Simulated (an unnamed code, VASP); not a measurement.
Given: the input of a run of the unnamed code on Cd.

The input input.yaml:

```yaml
crystal:
  lattice:
    - [0.0, 2.1728686822, 2.1728686822]
    - [2.1728686822, 0.0, 2.1728686822]
    - [2.1728686822, 2.1728686822, 0.0]
  atoms:
    - { symbol: Cd, position: [0.0, 0.0, 0.0] }
hamiltonian:
  xc: pbe
  pseudopotentials: { kind: paw }
kpoints:
  mp_grid: { grid: [10, 10, 10] }
scf:
  occupations: { method: fermi_dirac, width: 0.05 }
output:
  forces: true
  stress: true
  eigenvalues: true
```

Potentials or basis: unnamed-code PAW.

Command:

```bash
$ dft run input.yaml --threads 1 --pin off --max-ram 3584MiB --backend cpu --events-out ev --progress --plain --runs-dir out
```

Translate it to VASP 6.6.1. Potentials there: VASP PAW PBE potentials, release 64 (Cd).

As run (the cutoff follows the program's own potentials):

File INCAR:

```
SYSTEM = Cd
ALGO = Normal
EDIFF = 1E-7
ENCUT = 520
GGA = PE
ISIF = 2
ISMEAR = -1
LASPH = .TRUE.
LCHARG = .FALSE.
LREAL = .FALSE.
LWAVE = .FALSE.
NBANDS = 12
NELM = 80
PREC = Accurate
SIGMA = 0.05
```

Contents of KPOINTS:

```
k-points
0
G
  10 10 10
  0 0 0
```

The input POSCAR:

```
Cd
1.0
    0.0000000000      2.1728686822      2.1728686822
    2.1728686822      0.0000000000      2.1728686822
    2.1728686822      2.1728686822      0.0000000000
Cd
1
Direct
    0.0000000000      0.0000000000      0.0000000000
```

Potentials or basis: VASP PAW PBE potentials, release 64 (Cd).

Run with:

```bash
$ cat potpaw_PBE.64/Cd/POTCAR > POTCAR
$ mpirun -np 1 vasp_std > vasp.out
```

Both were run:

|  | VASP | unnamed code | unnamed code less VASP |
| --- | --- | --- | --- |
| gap on the k mesh at the Fermi level (eV) | none | none | - |
| pressure (GPa) | 6.6 | 6.2 | -0.38 |

A gap of «none» marks a metal or a gap that the smearing closes. The two sets of potentials don't hold the same shells in valence.

Cost of the runs:

- unnamed code: 0.76 s of wall time on 1 thread of an Intel Xeon at 2.3 GHz, started by `dft run input.yaml --threads 1 --pin off --max-ram 3584MiB --backend cpu --events-out ev --progress --plain --runs-dir out`.

Each time is that of a single run on a host shared with other jobs, which can slow it. A run may also have computed things that aren't shown. The unnamed code was a development build. These times show the scale of the cost.
